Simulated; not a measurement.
Here is a calculation.

input.yaml

```yaml
crystal:
  lattice:
    - [-3.2455251747, 3.2455251747, 2.01502802]
    - [3.2455251747, -3.2455251747, 2.01502802]
    - [3.2455251747, 3.2455251747, -2.01502802]
  atoms:
    - { symbol: Au, position: [0.20474355, 0.60341642, 0.80815997] }
    - { symbol: Au, position: [0.79525645, 0.39658358, 0.19184003] }
    - { symbol: Au, position: [0.60341642, 0.79525645, 0.39867287] }
    - { symbol: Au, position: [0.39658358, 0.20474355, 0.60132713] }
    - { symbol: V, position: [0.0, 0.0, 0.0], spin: 2.0 }
hamiltonian:
  xc: pbe
  pseudopotentials: { kind: paw }
magnetization:
  spin_polarized: true
kpoints:
  mp_grid: { grid: [6, 6, 6] }
scf:
  occupations: { method: fermi_dirac, width: 0.05 }
output:
  forces: true
  stress: true
  eigenvalues: true
  write_density: true
  write_potential: true
  elf: true
  volumetric_format: npy
```

Potentials or basis: built-in PAW.

The run is started by

```sh
$ dft run input.yaml --threads 2 --pin off --max-ram 5632MiB --backend cpu --events-out ev --progress --plain --runs-dir out
```

Problem. Estimate the pressure.

Solution. 1.6 GPa.

Problem. Predict the largest force.

Solution. 0.078 eV/Å.

Forces on the atoms (eV/Å):
```
Au   0.015  0.076  0.000
Au  -0.015 -0.076  0.000
Au  -0.076  0.015  0.000
Au   0.076 -0.015  0.000
V    0.000  0.000  0.000
```

The run has no spin-orbit coupling, so splittings on Au are missing.

A run of the PBE single point behind this (5 atoms in its input) took 20 s on 2 threads of Arm Neoverse V1, with a peak memory of 0.55 GiB. The host was shared with other jobs. The program was a development build.
